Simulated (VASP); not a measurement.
# InGaP2 (R3m) in VASP: reference runs

How does InGaP2 come out in PBE? The cell is run as given.

Program: VASP 6.6.1. These are calculated values, not measurements. Logs are shortened: lines on timing, memory, paths and dates and some standing lists are left out, and cuts for length are marked.

## Step 1: Starting point

It takes space group R3m (No. 160, trigonal). The conventional cell has a = 4.055 Å, b = 4.055 Å, c = 19.903 Å, α = 90.00°, β = 90.00°, γ = 120.00°. In (site symmetry 3m) is surrounded by 4 P at 2.52 to 2.58 Å. Ga (site symmetry 3m) is surrounded by 4 P at 2.38 to 2.45 Å. P (site symmetry 3m) is surrounded by 3 Ga at 2.45 Å and 1 In at 2.58 Å. Around P (site symmetry 3m) lie 1 Ga at 2.38 Å and 3 In at 2.52 Å.

The cell comes from a database or a generator and needn't be the stable form of this composition.

## Step 2: Single point, PBE

The input, INCAR:

```
SYSTEM = InGaP2
PREC = Accurate ; ENCUT = 520
EDIFF = 1E-7 ; ISMEAR = -1
SIGMA = 0.05 ; LREAL = .FALSE.
LASPH = .TRUE. ; NELM = 60
ALGO = Normal ; ISIF = 2
LWAVE = .FALSE. ; LCHARG = .TRUE.
GGA = PE ; LELF = .TRUE.
LVHAR = .TRUE. ; NBANDS = 26
```

The input, KPOINTS:

```
Automatic mesh
0
G
  8 8 8
  0 0 0
```

The input, POSCAR:

```
InGaP2
1.0
    2.0273717651      1.1705036343      6.6343427726
   -2.0273717651      1.1705036343      6.6343427726
    0.0000000000     -2.3410072687      6.6343427726
In Ga P
1 1 2
Direct
    0.4997530000      0.4997530000      0.4997530000
    0.9997810000      0.9997810000      0.9997810000
    0.3700420000      0.3700420000      0.3700420000
    0.8804250000      0.8804250000      0.8804250000
```

Potentials or basis: VASP PAW PBE potentials, release 64 (In_d, Ga_d, P).

Launch:

```sh
cat potpaw_PBE.64/In_d/POTCAR potpaw_PBE.64/Ga_d/POTCAR potpaw_PBE.64/P/POTCAR > POTCAR
mpirun -np 1 vasp_std > vasp.out
```

OUTCAR:

```text
SYSTEM = InGaP2
   PREC = Accurate
   ENCUT = 520
   EDIFF = 1E-7
   ISMEAR = -1
   LREAL = .FALSE.
   LASPH = .TRUE.
   NELM = 60
   ISIF = 2
   GGA = PE

 ion  position               nearest neighbor table
   1  0.500  0.500  0.500-   4 2.52   4 2.52   4 2.52   3 2.58
   2  1.000  1.000  1.000-   4 2.38   3 2.45   3 2.45   3 2.45
   3  0.370  0.370  0.370-   2 2.45   2 2.45   2 2.45   1 2.58
   4  0.880  0.880  0.880-   2 2.38   1 2.52   1 2.52   1 2.52

  LATTYP: Found a trigonal (rhomboedric) cell.
 ALAT       =     7.0352554365
 COS(alpha) =     0.8339124639

  Lattice vectors:

 A1 = (   2.0273717651,   1.1705036343,   6.6343427726)
 A2 = (  -2.0273717651,   1.1705036343,   6.6343427726)
 A3 = (   0.0000000000,  -2.3410072687,   6.6343427726)

Analysis of symmetry for initial positions (statically):
=====================================================================
 Subroutine PRICEL returns:
 Original cell was already a primitive cell.

 Routine SETGRP: Setting up the symmetry group for a
 trigonal (rhombohedral) supercell.

 Subroutine GETGRP returns: Found  6 space group operations
 (whereof  6 operations were pure point group operations)
 out of a pool of 12 trial point group operations.

The static configuration has the point symmetry C_3v.

Analysis of symmetry for dynamics (positions and initial velocities):
=====================================================================
 Subroutine PRICEL returns:
 Original cell was already a primitive cell.

 Routine SETGRP: Setting up the symmetry group for a
 trigonal (rhombohedral) supercell.

 Subroutine GETGRP returns: Found  6 space group operations
 (whereof  6 operations were pure point group operations)
 out of a pool of 12 trial point group operations.

The dynamic configuration has the point symmetry C_3v.

 Subroutine INISYM returns: Found  6 space group operations
 (whereof  6 operations are pure point group operations),
 and found     1 'primitive' translations

----------------------------------------------------------------------------------------

                                     Primitive cell

  volume of cell :      94.4616

  direct lattice vectors                    reciprocal lattice vectors
     2.027371765  1.170503634  6.634342773     0.246624723  0.142388850  0.050243610
    -2.027371765  1.170503634  6.634342773    -0.246624723  0.142388850  0.050243610
     0.000000000 -2.341007269  6.634342773     0.000000000 -0.284777700  0.050243610

  length of vectors
     7.035255436  7.035255436  7.035255436     0.289176000  0.289176000  0.289176000

  position of ions in fractional coordinates (direct lattice)
     0.499753000  0.499753000  0.499753000
     0.999781000  0.999781000  0.999781000
     0.370042000  0.370042000  0.370042000
     0.880425000  0.880425000  0.880425000

  ion indices of the primitive-cell ions
   primitive index   ion index
                 1           1
                 2           2
                 3           3
                 4           4

----------------------------------------------------------------------------------------

 KPOINTS: Automatic mesh

Automatic generation of k-mesh.
 Grid dimensions read from file:
 generate k-points for:    8    8    8

 Generating k-lattice:

  Cartesian coordinates                     Fractional coordinates (reciprocal lattice)
     0.030828090  0.017798606  0.006280451     0.125000000  0.000000000  0.000000000
    -0.030828090  0.017798606  0.006280451     0.000000000  0.125000000  0.000000000
     0.000000000 -0.035597213  0.006280451     0.000000000  0.000000000  0.125000000

  Length of vectors
     0.036147000  0.036147000  0.036147000

  Shift w.r.t. Gamma in fractional coordinates (k-lattice)
     0.000000000  0.000000000  0.000000000

 Subroutine IBZKPT returns following result:
 ===========================================

 Found     65 irreducible k-points:

 Following reciprocal coordinates:
            Coordinates               Weight
  0.000000  0.000000  0.000000      1.000000
  0.125000  0.000000  0.000000      6.000000
  0.250000  0.000000  0.000000      6.000000
  0.375000  0.000000  0.000000      6.000000
  0.500000  0.000000  0.000000      3.000000
  0.125000  0.125000  0.000000      6.000000
[... 16 lines left out ...]
  0.250000  0.125000  0.125000      6.000000
  0.375000  0.125000  0.125000      6.000000
 [... further k-points ...]
   k-points           NKPTS =     65   k-points in BZ     NKDIM =     65   number of bands    NBANDS=     26
   number of dos      NEDOS =    301   number of ions     NIONS =      4
   total plane-waves  NPLWV = 157464
   dimension x,y,z NGX =    54 NGY =   54 NGZ =   54
   dimension x,y,z NGXF=   108 NGYF=  108 NGZF=  108
   ions per type =               1   1   2
   NGX,Y,Z   is equivalent  to a cutoff of  12.76, 12.76, 12.76 a.u.
   NGXF,Y,Z  is equivalent  to a cutoff of  25.52, 25.52, 25.52 a.u.
 SYSTEM =  InGaP2
   PREC   = accura    normal or accurate (medium, high low for compatibility)
   ISTART =      0    job   : 0-new  1-cont  2-samecut
   ICHARG =      2    charge: 1-file 2-atom 10-const
   ISPIN  =      1    spin polarized calculation?
   LNONCOLLINEAR =      F non collinear calculations
   LSORBIT =      F    spin-orbit coupling
   LASPH  =      T    aspherical Exc in radial PAW
   ENCUT  =  520.0 eV  38.22 Ry    6.18 a.u.  13.08 13.08 13.08*2*pi/ulx,y,z
   NELM   =     60;   NELMIN=  2; NELMDL= -5     # of ELM steps
   EDIFF  = 0.1E-06   stopping-criterion for ELM
   LREAL  =      F    real-space projection
   EDIFFG = 0.1E-05   stopping-criterion for IOM
   NSW    =      0    number of steps for IOM
   IBRION =     -1    ionic relax: 0-MD 1-quasi-New 2-CG
   NFREE  =      0    steps in history (QN), initial steepest desc. (CG)
   ISIF   =      2    stress and relaxation
   ISYM   =      2    0-nonsym 1-usesym 2-fastsym
   POTIM  = 0.5000    time-step for ionic-motion
   TEBEG  =    0.0;   TEEND  =   0.0 temperature during run
   PSTRESS=    0.0 pullay stress
   NELECT =      36.0000    total number of electrons
   NUPDOWN=      -1.0000    fix difference up-down
   EMIN   =  10.00;   EMAX   =-10.00  energy-range for DOS
   EFERMI =   0.00;   METHOD = LEGACY
   ISMEAR =    -1;   SIGMA  =   0.05  broadening in eV -4-tet -1-fermi 0-gaus
   EFERMI_NEDOS =   21; number of points for ismear=-14 and -15
   IALGO  =     38    algorithm
   IMIX   =      4    mixing-type and parameters
     AMIX     =   0.40;   BMIX     =  1.00
     AMIX_MAG =   1.60;   BMIX_MAG =  1.00
  volume/ion in A,a.u.               =      23.62       159.36
  Fermi-wavevector in a.u.,A,eV,Ry     =   1.186927  2.242966 19.167819  1.408795
  Thomas-Fermi vector in A             =   2.323089
   LORBIT       =      0    0 simple, 1 ext, 2 COOP (PROOUT), +10 PAW based schemes
   GGA     = PE    functional components
   LHFCALC =     F    Hartree Fock is set to
   AEXX    =    0.0000 exact exchange contribution
   IVDW    =     0    specifies the selected vdW correction
   LEPSILON=     F    determine dielectric tensor
   LRPA    =     F    only Hartree local field effects (RPA)
 non-spin polarized calculation
  energy-cutoff  :      520.00
  volume of cell :       94.46
 maximum number of plane-waves:      2574
 NGX is ok and might be reduce to    54
   NGX = 27   NGY = 27   NGZ = 27

 number of electron      35.9999996 magnetization

 Free energy of the ion-electron system (eV)
  ---------------------------------------------------
  ext. energy  EPLUGINS =         0.00000000
  ---------------------------------------------------
  free energy    TOTEN  =       -17.38807747 eV

  energy without entropy =      -17.38805401  energy(sigma->0) =      -17.38806574

 E-fermi :   4.9446     XC(G=0):  -9.3631

 val. band max:        4.6357450484   @ k =   0.0000   0.0000   0.0000
 cond. band min:       5.1820994079   @ k =   0.0000   0.0000   0.0000
 fundamental gap:      0.5463543595
 Fermi energy:         4.9446361429

 k-point     1 :       0.0000    0.0000    0.0000
  band No.  band energies     occupation
      1     -10.0638      2.00000
      2     -10.0063      2.00000
      3     -10.0063      2.00000
      4      -9.9477      2.00000
      5      -9.9477      2.00000
      6      -9.5666      2.00000
[... 18 lines left out ...]
     25       9.4444      0.00000
     26      12.1449      0.00000

 k-point     2 :       0.1250    0.0000    0.0000
  band No.  band energies     occupation
      1     -10.0624      2.00000
      2     -10.0109      2.00000
      3     -10.0026      2.00000
      4      -9.9493      2.00000
      5      -9.9472      2.00000
      6      -9.5739      2.00000
[... 18 lines left out ...]
     25       9.8970      0.00000
     26      12.2021      0.00000

 k-point     3 :       0.2500    0.0000    0.0000
  band No.  band energies     occupation
      1     -10.0610      2.00000
      2     -10.0202      2.00000
      3      -9.9942      2.00000
      4      -9.9531      2.00000
      5      -9.9454      2.00000
      6      -9.6055      2.00000
[... 18 lines left out ...]
     25      10.9424      0.00000
     26      11.5891      0.00000

 k-point     4 :       0.3750    0.0000    0.0000
  band No.  band energies     occupation
      1     -10.0633      2.00000
      2     -10.0260      2.00000
      3      -9.9868      2.00000
      4      -9.9565      2.00000
      5      -9.9425      2.00000
      6      -9.6405      2.00000
[... 18 lines left out ...]
     25      11.6316      0.00000
     26      11.8387      0.00000

 k-point     5 :       0.5000    0.0000    0.0000
  band No.  band energies     occupation
      1     -10.0656      2.00000
      2     -10.0273      2.00000
      3      -9.9842      2.00000
      4      -9.9579      2.00000
      5      -9.9409      2.00000
      6      -9.6547      2.00000
[... 18 lines left out ...]
     25      11.1906      0.00000
     26      11.4813      0.00000

 k-point     6 :       0.1250    0.1250    0.0000
  band No.  band energies     occupation
      1     -10.0624      2.00000
      2     -10.0108      2.00000
      3     -10.0027      2.00000
      4      -9.9492      2.00000
      5      -9.9473      2.00000
      6      -9.5740      2.00000
[... 427 lines left out ...]
 k-point    21 :       0.5000    0.5000    0.0000
  band No.  band energies     occupation
      1     -10.0689      2.00000
      2     -10.0298      2.00000
      3      -9.9851      2.00000
      4      -9.9590      2.00000
      5      -9.9413      2.00000
      6      -9.6502      2.00000
[... 18 lines left out ...]
     25      14.0288      0.00000
     26      14.2316      0.00000

 k-point    22 :       0.1250    0.1250    0.1250
  band No.  band energies     occupation
      1     -10.0635      2.00000
      2     -10.0062      2.00000
      3     -10.0062      2.00000
      4      -9.9476      2.00000
      5      -9.9476      2.00000
      6      -9.5675      2.00000
[... 18 lines left out ...]
     25       9.4750      0.00000
     26      12.0817      0.00000

 k-point    23 :       0.2500    0.1250    0.1250
  band No.  band energies     occupation
      1     -10.0620      2.00000
      2     -10.0108      2.00000
      3     -10.0023      2.00000
      4      -9.9493      2.00000
      5      -9.9470      2.00000
      6      -9.5757      2.00000
[... 18 lines left out ...]
     25       9.8951      0.00000
     26      11.8411      0.00000

 k-point    24 :       0.3750    0.1250    0.1250
  band No.  band energies     occupation
      1     -10.0608      2.00000
      2     -10.0202      2.00000
      3      -9.9939      2.00000
      4      -9.9532      2.00000
      5      -9.9453      2.00000
      6      -9.6072      2.00000
[... 18 lines left out ...]
     25      10.8240      0.00000
     26      11.0746      0.00000

 [... further k-points ...]

------------------------ aborting loop because EDIFF is reached ----------------------------------------

  FORCE on cell =-STRESS in cart. coord.  units (eV):
  Direction    XX          YY          ZZ          XY          YZ          ZX
  --------------------------------------------------------------------------------------
  -------------------------------------------------------------------------------------
  Total        0.0250888      0.0250888      0.0403828     -0.0000000     -0.0000000      0.0000000
  in kB        0.4255342      0.4255342      0.6849391     -0.0000000     -0.0000000      0.0000000
  external PRESSURE =       0.5120025 kB  Pullay stress =       0.0000000 kB

 VOLUME and BASIS-vectors are now :
 -----------------------------------------------------------------------------
  energy-cutoff  :      520.00
  volume of cell :       94.46
      direct lattice vectors                 reciprocal lattice vectors
     2.027371765  1.170503634  6.634342773     0.246624723  0.142388850  0.050243610
    -2.027371765  1.170503634  6.634342773    -0.246624723  0.142388850  0.050243610
     0.000000000 -2.341007269  6.634342773     0.000000000 -0.284777700  0.050243610

 POSITION                                       TOTAL-FORCE (eV/Angst)
 -----------------------------------------------------------------------------------
      0.00000     -0.00000      9.94660         0.000000      0.000000     -0.058951
      0.00000     -0.00000     19.89867         0.000000     -0.000000      0.002747
      0.00000     -0.00000      7.36496         0.000000     -0.000000      0.050938
      0.00000     -0.00000     17.52312         0.000000     -0.000000      0.005266
 -----------------------------------------------------------------------------------
    total drift:                               -0.000000     -0.000000     -0.000306

  FREE ENERGIE OF THE ION-ELECTRON SYSTEM (eV)
  ---------------------------------------------------
  free  energy   TOTEN  =       -17.3880774711 eV

  energy  without entropy=      -17.3880540132  energy(sigma->0) =      -17.38806574
```

Wall time 4.9 min (1 thread of AMD EPYC 9R45 (Zen 5), shared host); peak memory 0.47 GiB.

Results:

```yaml
Free_energy: -17.3881 eV
Pressure: 0.1 GPa
Largest_force: 0.059 eV/Å
Band_gap_on_the_k_mesh: 0.55 eV, direct
```

Forces in eV/Å, atoms in the order of the input:
```
In   0.000  0.000 -0.059
Ga   0.000  0.000  0.003
P    0.000  0.000  0.051
P    0.000  0.000  0.005
```

Caveat: spin-orbit coupling is left out, which moves the levels of the heavy elements.
